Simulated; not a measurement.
## Zr3N4: field gradients against cell size

Reference cell: a structure deposited in the COD whose atoms were relaxed with PBE, the cell held.

Space group I-43d (No. 220); a = 6.7400 Å.

| site | Wyckoff | site symmetry | x | y | z |
| --- | --- | --- | --- | --- | --- |
| Zr | 12a | -4.. | 0.3750 | 0.0000 | 0.2500 |
| N | 16c | .3. | 0.0687 | 0.0687 | 0.0687 |

One atom of each set is listed; the run and its k-mesh use a cell of 14 atoms with edges of 5.84, 5.84, 5.84 Å.

Method: Kohn–Sham DFT, PBE, plane waves and PAW, scalar-relativistic, 420 eV cutoff, Γ-centred 6×6×6 k-points, Fermi–Dirac smearing 0.02 eV.

The cell is scaled uniformly, and the ions relax again at each size.

| V/V₀ | Zr V_zz (η) | N V_zz (η) |
| --- | --- | --- |
| 0.94 | 6.60 (0.00) | 0.30 (0.00) |
| 0.96 | 7.48 (0.00) | 0.37 (0.00) |
| 0.98 | 8.50 (0.00) | 0.45 (0.00) |
| 1.00 | 9.98 (0.00) | 0.57 (0.00) |
| 1.02 | 11.10 (0.00) | 0.68 (0.00) |
| 1.04 | ? | ? |
| 1.06 | 14.80 (0.00) | 1.07 (0.00) |

(1) Fill in the row for V/V₀ = 1.04 (V_zz in 10²¹ V/m²).

Without spin–orbit coupling (the program notes it for Zr) the gradients can shift by some per cent, and by up to a factor of two, as the program warns. With a gap of 0.7 eV on this mesh, small gradients can still move by 0.1 × 10²¹ V/m² or more as the k-mesh gets denser.

## Answers

(1) Zr: 12.79 (0.00), N: 0.85 (0.00). Worked for Zr: a power law through the other 6 rows, |V_zz| = 9.88 × (V/V₀)^6.73, gives 12.87 at V/V₀ = 1.04, against 12.79 from the run (+0.6 %). Logarithmic slopes d ln|V_zz|/d ln V over the series: Zr 6.7, N 10.4. Point charges on a uniformly scaled lattice would give −1; atoms that shift within the cell as it changes, and charge that moves in the bonds, make the difference. Slopes far above 3 in size belong to small values that are left over from large contributions.

Cost: 7 timed runs behind this (inputs of 14 atoms) needed 16 to 21 s of wall time each (median 18 s), on 4 threads of Intel Xeon Platinum 8259CL (Skylake/Cascade Lake). Launch command: `dft run input.yaml --threads 4 --pin off --max-ram 8192MiB --backend cpu --events-out ev --progress --plain --runs-dir out`. The hosts were shared, and the program was a development build.
